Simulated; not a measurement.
# Sn2Ir (Fm-3m): further runs

One crystal, Sn2Ir, is run at these levels: PBE, PBE+D3(BJ), PBE+D4; tasks: single point, relaxation of cell and atoms.

Everything below comes from runs of the program. Logs are shortened: lines on timing, memory, paths and dates and some standing lists are left out, and cuts for length are marked.

### Step 1. The structure

Symmetry: Fm-3m, No. 225, cubic system. Conventional cell: a = 6.338 Å, b = 6.338 Å, c = 6.338 Å, α = 90.00°, β = 90.00°, γ = 90.00°. Around Ir (site symmetry m-3m) lie 8 Sn at 2.74 Å. Around Sn (site symmetry -43m) lie 4 Ir at 2.74 Å.

### Step 2. Single point, PBE

input.yaml reads:

```yaml
crystal:
  lattice:
    - [0.0, 3.169, 3.169]
    - [3.169, 0.0, 3.169]
    - [3.169, 3.169, 0.0]
  atoms:
    - { symbol: Ir, position: [0.0, 0.0, 0.0] }
    - { symbol: Sn, position: [0.75, 0.75, 0.75] }
    - { symbol: Sn, position: [0.25, 0.25, 0.25] }
hamiltonian:
  xc: pbe
  pseudopotentials: { kind: paw }
kpoints:
  mp_grid: { grid: [7, 7, 7] }
scf:
  occupations: { method: gaussian, width: 0.024 }
output:
  forces: true
  stress: true
  eigenvalues: true
```

Potentials or basis: built-in PAW.

On the command line:

```
$ dft run input.yaml --threads 2 --pin off --max-ram 5632MiB --backend cpu --events-out ev --progress --plain --runs-dir out
```

Output:

```text
Warning: RAYON_NUM_THREADS=2 ignored (pool sized by the plan → 2); use --threads N
Engine: dft, x86_64-unknown-linux-gnu
Pseudopotentials: kind: paw
Pseudopotential: Ir, paw, valence charge 17, recommended cutoff 420 eV (normal), Ir.paw
Pseudopotential: Sn, paw, valence charge 14, recommended cutoff 420 eV (normal), Sn.paw
Functional definition: PBE
  parameter kappa = 0.804
  parameter beta = 0.06672455060314922
  exchange = pbe_x(kappa = kappa, mu = beta*pi^2/3)
  correlation = pbe_c(beta = beta)
Crystal: 3 atoms, lattice volume = 63.650 Å³
Basis set: ecut = 420 eV, 1243 PW (Γ), exchange–correlation on 60×60×60 points (8 copies of the dense FFT grid, shifted against one another)
Bands: 27, of which v1, the nominal top of the filled ones, is band 23 counted from 1 (22 counted from 0)
Symmetry: 48 space group operations
Space group: Fm-3m (ITA 225), of the structure as read, at distance tolerance 4.0e-5 Å
k-points: 20 of 343
Non-local potential: Ir, projectors of the file, l = 0: 3, l = 1: 2, l = 2: 2, l = 3: 1
Non-local potential: Sn, projectors of the file, l = 0: 2, l = 1: 2, l = 2: 2, l = 3: 2
PAW form: soft (Blöchl's): semilocal exchange-correlation on the pseudo side does not see the compensation charge
PAW one-centre angular grid: Ir, 590 points (default); XC on 64 Gauss nodes
PAW one-centre angular grid: Sn, 590 points (default); XC on 64 Gauss nodes
Initial density: superposition of atomic densities (neutral atoms: chi_scale 0, normalization atom), corrected by the library's trained network
Initial wavefunctions: pseudopotential atomic-orbital guess
Functional: x = pbe(κ = 0.804, μ = 0.2195149727645171), c = pbe(β = 0.06672455060314922)
SCF iter   1: F=—  HF=-23984.499820 eV  |F-HF|=—  |Δ(HF+E_count)|=         —  Δρ=2.35e-3  dr2=4.08e-3  ethr=1.77e-3  ⟨swp⟩=6.3  Hψ=2344  notcnv=0
preconditioner: auto → none  [insulator: Δε(μ)=0.154 eV  Ē_g=17.043 eV  σ=0.024 eV  W_gap=0.88  n_scr=14 (ndim 8)  ℏωp=28.3 eV  f_vac=0.036  D(μ)=0.85/eV (n_scr^D=0)  ε∞_Penn≈3.8]
SCF iter   2: F=—  HF=-23984.501106 eV  |F-HF|=—  |Δ(HF+E_count)|=   1.29e-3  Δρ=2.55e-3  dr2=7.29e-3  ethr=9.07e-6  ⟨swp⟩=2.1  Hψ=1206  notcnv=0  defer=14
SCF iter   3: F=—  HF=-23984.499837 eV  |F-HF|=—  |Δ(HF+E_count)|=   1.27e-3  Δρ=5.99e-4  dr2=8.24e-5  ethr=9.07e-6  ⟨swp⟩=2.0  Hψ=744  notcnv=0  defer=14
SCF iter   4: F=—  HF=-23984.500006 eV  |F-HF|=—  |Δ(HF+E_count)|=   1.68e-4  Δρ=7.48e-5  dr2=2.57e-6  ethr=1.83e-7  ⟨swp⟩=2.1  Hψ=761  notcnv=0  defer=14
SCF iter   5: F=—  HF=-23984.500007 eV  |F-HF|=—  |Δ(HF+E_count)|=   1.35e-6  Δρ=1.51e-5  dr2=1.13e-7  ethr=5.72e-9  ⟨swp⟩=2.0  Hψ=885  notcnv=0  defer=14
SCF iter   6: F=-23984.500007 eV  HF=-23984.500007 eV  |F-HF|=8.77e-10  |Δ(HF+E_count)|=   3.60e-7  Δρ=3.90e-6  dr2=7.06e-9  ethr=2.22e-10  ⟨swp⟩=7.0  Hψ=2305  notcnv=0
SCF 1 converged in 6 iterations: F = -23984.500007 eV  dr2 = 7.06e-9
SCF converged after 6 iterations
Free energy (F): -23984.500007 eV
Harris-Foulkes:  -23984.500007 eV  (|F-HF|=8.77e-10)
Internal energy: -23984.499763 eV  (E = F + TS)
E sigma→0 (E₀):  -23984.499885 eV
Entropy (-TS):   -0.000244 eV (-0.081 meV/atom)
Fermi energy:    14.795023 eV
--- Per-component energies (eV) ---
  E_band       = -301.672605
  E_kinetic    = 1002.807088
  E_local      = -3255.644417  (includes V_loc(G=0)·N_el)
  E_nonlocal   = 10.668334
  E_hartree    = 1693.972480
  E_xc         = -1033.311639
  E_vxc        = -493.220277  (∫ρ·V_xc dr)
  E_paw        = -17503.625434  (= ΣΔE_a)
  E_vpaw       = -954.232342  (= ΣTr[D̂ρ^β])
  E_aug_tail   = 0.000063  (compensation charges beyond the density's cutoff)
  E_ewald      = -4899.366238
  E_smearing   = -0.000244  (= −TS)
  E_closure    = 0.000000  (closes the sum)
  Σ components = -23984.500007   (vs F -23984.500007, Δ=0.00e0)
--- Forces (eV/Å), atoms counted from 1 ---
  atom   1  Ir    -0.00000000     0.00000000    -0.00000000
  atom   2  Sn    -0.00000000    -0.00000000    -0.00000000
  atom   3  Sn    -0.00000000    -0.00000000    -0.00000000
  max |Σ_I F_I| component: 6.48e-17 eV/Å
--- Stress (GPa, compression-positive) ---
        5.171427      -0.000000       0.000000
        0.000000       5.171427      -0.000000
       -0.000000       0.000000       5.171427
  P = ⅓ Tr σ = 5.1714 GPa (51.714 kbar)
--- Band table (eV; the first three rows and the last of 20) ---
  k-point 0: bands = ["-76.6929", "-33.6401", "-33.6401", "-33.6401", "-6.7399", "-6.7399", "-6.6215", "-6.6215", "-6.6215", "-6.4625", "-6.4625", "-6.4625", "-6.3283", "-6.3283", "3.2663", "10.4188", "10.4188", "10.4188", "12.6472", "12.6666", "12.6666", "18.4414", "18.4414", "18.4414", "18.7701", "18.7701", "18.7701"]
  k-point 1: bands = ["-76.6929", "-33.6403", "-33.6401", "-33.6401", "-6.7198", "-6.7198", "-6.6195", "-6.6134", "-6.6134", "-6.4699", "-6.4699", "-6.4672", "-6.3494", "-6.3494", "3.5188", "9.5768", "10.5452", "10.5452", "12.5787", "12.5787", "13.5873", "15.9494", "17.3285", "17.3285", "18.5721", "18.9954", "18.9954"]
  k-point 2: bands = ["-76.6929", "-33.6409", "-33.6401", "-33.6401", "-6.6636", "-6.6636", "-6.6062", "-6.5909", "-6.5909", "-6.4909", "-6.4909", "-6.4871", "-6.4079", "-6.4079", "4.2477", "8.2811", "10.8260", "10.8260", "12.4961", "12.4961", "13.3441", "15.3220", "15.9879", "15.9879", "17.8462", "19.0102", "19.0102"]
  k-point 19: bands = ["-76.6928", "-33.6411", "-33.6408", "-33.6403", "-6.6473", "-6.6362", "-6.6101", "-6.5791", "-6.5403", "-6.5337", "-6.5095", "-6.4862", "-6.4432", "-6.4216", "6.9390", "7.0298", "9.2751", "10.2394", "12.1006", "12.1096", "12.6296", "12.9841", "14.0064", "17.4849", "18.8584", "20.1822", "21.3747"]
```

Wall time 0.63 s (2 threads of Intel Xeon 6975P-C (Granite Rapids), shared host); peak memory 0.38 GiB.

What came out:

- Free energy: -23984.5000 eV
- Pressure: 5.2 GPa
- Band gap on the k mesh: none (metal or under the smearing width)

Levels at points of the mesh, in eV from the Fermi level:
| k point | band 21 | band 22 | band 23 | band 24 | band 25 | band 26 |
| --- | --- | --- | --- | --- | --- | --- |
| (0.00, 0.00, 0.00) | -2.13 | 3.65 | 3.65 | 3.65 | 3.98 | 3.98 |

Spin-orbit coupling is left out, which matters for the levels of Ir.

### Step 3. Single point, PBE

Edit input.yaml of step 2 so:

```diff
@@ -15,3 +15,3 @@
 scf:
-  occupations: { method: gaussian, width: 0.024 }
+  occupations: { method: gaussian, width: 0.025 }
 output:
```

Potentials or basis: built-in PAW.

On the command line:

```
$ dft run input.yaml --threads 2 --pin off --max-ram 5632MiB --backend cpu --events-out ev --progress --plain --runs-dir out
```

Output:

```text
Warning: RAYON_NUM_THREADS=2 ignored (pool sized by the plan → 2); use --threads N
[... 9 set-up lines as earlier in the session ...]
Crystal: 3 atoms, lattice volume = 63.650 Å³
Basis set: ecut = 420 eV, 1243 PW (Γ), exchange–correlation on 60×60×60 points (8 copies of the dense FFT grid, shifted against one another)
Bands: 27, of which v1, the nominal top of the filled ones, is band 23 counted from 1 (22 counted from 0)
[... 2 set-up lines as earlier in the session ...]
k-points: 20 of 343
[... 8 set-up lines as earlier in the session ...]
SCF iter   1: F=—  HF=-23984.499830 eV  |F-HF|=—  |Δ(HF+E_count)|=         —  Δρ=2.35e-3  dr2=4.08e-3  ethr=1.77e-3  ⟨swp⟩=6.3  Hψ=2344  notcnv=0
preconditioner: auto → none  [insulator: Δε(μ)=0.154 eV  Ē_g=17.043 eV  σ=0.025 eV  W_gap=0.87  n_scr=14 (ndim 8)  ℏωp=28.3 eV  f_vac=0.036  D(μ)=0.81/eV (n_scr^D=0)  ε∞_Penn≈3.8]
SCF iter   2: F=—  HF=-23984.501116 eV  |F-HF|=—  |Δ(HF+E_count)|=   1.29e-3  Δρ=2.55e-3  dr2=7.29e-3  ethr=9.07e-6  ⟨swp⟩=2.1  Hψ=1206  notcnv=0  defer=14
SCF iter   3: F=—  HF=-23984.499848 eV  |F-HF|=—  |Δ(HF+E_count)|=   1.27e-3  Δρ=5.99e-4  dr2=8.24e-5  ethr=9.07e-6  ⟨swp⟩=2.0  Hψ=744  notcnv=0  defer=14
SCF iter   4: F=—  HF=-23984.500016 eV  |F-HF|=—  |Δ(HF+E_count)|=   1.68e-4  Δρ=7.48e-5  dr2=2.57e-6  ethr=1.83e-7  ⟨swp⟩=2.1  Hψ=756  notcnv=0  defer=14
SCF iter   5: F=—  HF=-23984.500017 eV  |F-HF|=—  |Δ(HF+E_count)|=   1.35e-6  Δρ=1.51e-5  dr2=1.13e-7  ethr=5.72e-9  ⟨swp⟩=2.0  Hψ=885  notcnv=0  defer=14
SCF iter   6: F=-23984.500017 eV  HF=-23984.500017 eV  |F-HF|=8.88e-10  |Δ(HF+E_count)|=   3.60e-7  Δρ=3.90e-6  dr2=7.06e-9  ethr=2.22e-10  ⟨swp⟩=7.0  Hψ=2310  notcnv=0
SCF 1 converged in 6 iterations: F = -23984.500017 eV  dr2 = 7.06e-9
SCF converged after 6 iterations
Free energy (F): -23984.500017 eV
Harris-Foulkes:  -23984.500017 eV  (|F-HF|=8.88e-10)
Internal energy: -23984.499763 eV  (E = F + TS)
E sigma→0 (E₀):  -23984.499890 eV
Entropy (-TS):   -0.000255 eV (-0.085 meV/atom)
Fermi energy:    14.795836 eV
--- Per-component energies (eV) ---
  E_band       = -301.672605
  E_kinetic    = 1002.807086
  E_local      = -3255.644414  (includes V_loc(G=0)·N_el)
  E_nonlocal   = 10.668334
  E_hartree    = 1693.972478
  E_xc         = -1033.311638
  E_vxc        = -493.220277  (∫ρ·V_xc dr)
  E_paw        = -17503.625434  (= ΣΔE_a)
  E_vpaw       = -954.232342  (= ΣTr[D̂ρ^β])
  E_aug_tail   = 0.000063  (compensation charges beyond the density's cutoff)
  E_ewald      = -4899.366238
  E_smearing   = -0.000255  (= −TS)
  E_closure    = 0.000000  (closes the sum)
  Σ components = -23984.500017   (vs F -23984.500017, Δ=0.00e0)
--- Forces (eV/Å), atoms counted from 1 ---
  atom   1  Ir    -0.00000000     0.00000000    -0.00000000
  atom   2  Sn    -0.00000000     0.00000000    -0.00000000
  atom   3  Sn    -0.00000000    -0.00000000     0.00000000
  max |Σ_I F_I| component: 6.48e-17 eV/Å
--- Stress (GPa, compression-positive) ---
        5.171428       0.000000       0.000000
       -0.000000       5.171428       0.000000
        0.000000      -0.000000       5.171428
  P = ⅓ Tr σ = 5.1714 GPa (51.714 kbar)
--- Band table (eV; the first three rows and the last of 20) ---
  k-point 0: bands = ["-76.6929", "-33.6401", "-33.6401", "-33.6401", "-6.7399", "-6.7399", "-6.6215", "-6.6215", "-6.6215", "-6.4625", "-6.4625", "-6.4625", "-6.3283", "-6.3283", "3.2663", "10.4188", "10.4188", "10.4188", "12.6472", "12.6666", "12.6666", "18.4414", "18.4414", "18.4414", "18.7701", "18.7701", "18.7701"]
  k-point 1: bands = ["-76.6929", "-33.6403", "-33.6401", "-33.6401", "-6.7198", "-6.7198", "-6.6195", "-6.6134", "-6.6134", "-6.4699", "-6.4699", "-6.4672", "-6.3494", "-6.3494", "3.5188", "9.5768", "10.5452", "10.5452", "12.5787", "12.5787", "13.5873", "15.9494", "17.3285", "17.3285", "18.5721", "18.9954", "18.9954"]
  k-point 2: bands = ["-76.6929", "-33.6409", "-33.6401", "-33.6401", "-6.6636", "-6.6636", "-6.6062", "-6.5909", "-6.5909", "-6.4909", "-6.4909", "-6.4871", "-6.4079", "-6.4079", "4.2477", "8.2811", "10.8260", "10.8260", "12.4961", "12.4961", "13.3441", "15.3220", "15.9879", "15.9879", "17.8462", "19.0102", "19.0102"]
  k-point 19: bands = ["-76.6928", "-33.6411", "-33.6408", "-33.6403", "-6.6473", "-6.6362", "-6.6101", "-6.5791", "-6.5403", "-6.5337", "-6.5095", "-6.4862", "-6.4432", "-6.4216", "6.9390", "7.0298", "9.2751", "10.2394", "12.1006", "12.1096", "12.6296", "12.9841", "14.0064", "17.4849", "18.8584", "20.1822", "21.3747"]
```

It took 0.63 s on 2 threads of Intel Xeon 6975P-C (Granite Rapids), shared host; peak memory 0.38 GiB.

Results:

```
Free energy            : -23984.5000 eV
Pressure               : 5.2 GPa
Band gap on the k mesh : none (metal or under the smearing width)
```

(Part 1 of 2 ends here.)
